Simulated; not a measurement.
Crystal: NbB2.

```
Nb B
1.0
     3.08600    0.00000    0.00000
    -1.54300    2.67255    0.00000
     0.00000    0.00000    3.30600
Nb B
1 2
Direct
  0.00000 0.00000 0.00000
  0.66667 0.33333 0.50000
  0.33333 0.66667 0.50000
```

Program: an electronic-structure code. Alike in all runs: potentials or basis built-in PAW; no spin polarisation; cell as given; cutoff (eV) 420.

**Question.** Order these runs on this cell by their pressure, lowest first.
A. level HSEsol; k mesh 5 × 5 × 4; smearing fermi-dirac 0.05 eV; points for each segment of the path 4; mesh quality coarse
B. level PBE; k mesh 10 × 10 × 8; smearing gaussian 0.027 eV; mesh quality not flagged
C. level HSE03; k mesh 5 × 5 × 4; smearing fermi-dirac 0.05 eV; points for each segment of the path 4; mesh quality coarse

**Answer.** A (-3.3 GPa), C (1.0 GPa), B (6.3 GPa).

Caveats: some runs use coarse meshes; the PAW data sets come from PBE, with cores solved anew for the run's functional, which leaves a small shift of forces and pressure (some runs); the thresholds are loose for stress (some runs).

Run times: 3 timed runs behind this (inputs of 3 atoms) needed 0.67 to 75 s of wall time each, on 2 threads of Intel Xeon Platinum 8259CL (Skylake/Cascade Lake) or Intel Xeon Platinum 8488C (Sapphire Rapids). The hosts were shared with other jobs. The program was a development build.
